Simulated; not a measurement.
# Relativity in TiRu

```xyz
2
Lattice="3.0670 0.0000 0.0000 0.0000 3.0670 0.0000 0.0000 0.0000 3.0670" Properties=species:S:1:pos:R:3 pbc="T T T"
Ti    1.5335    1.5335    1.5335
Ru    0.0000    0.0000    0.0000
```

Atom numbers follow the list: Ti1, Ru2.

The cell is COD entry 1527977, as deposited and not checked against the literature; nothing was relaxed.

One fixed cell is solved with PBE by LAPW (all electrons) under different relativistic treatments. Pressure is positive in compression.

Settings: a Γ-centred 12×12×12 k mesh, Fermi–Dirac smearing of 0.05 eV, basis error target 0.5 meV/atom, no spin polarisation.

```csv
setting,P (GPa)
scalar-relativistic,3.09
non-relativistic,?
with spin–orbit coupling,?
"scalar-relativistic, point nuclei",3.09
```

(1) What belongs in the row "with spin–orbit coupling", column "P (GPa)"?

(2) Fill in "P (GPa)" for the row "non-relativistic".

Answers

(1) 3.14.

(2) 6.64.

Timing: 4 timed runs behind this (inputs of 2 atoms) needed 28 s to 5.2 min of wall time each, on one thread of Arm Neoverse V1. The hosts were shared, so the times are rough. The program was a development build.
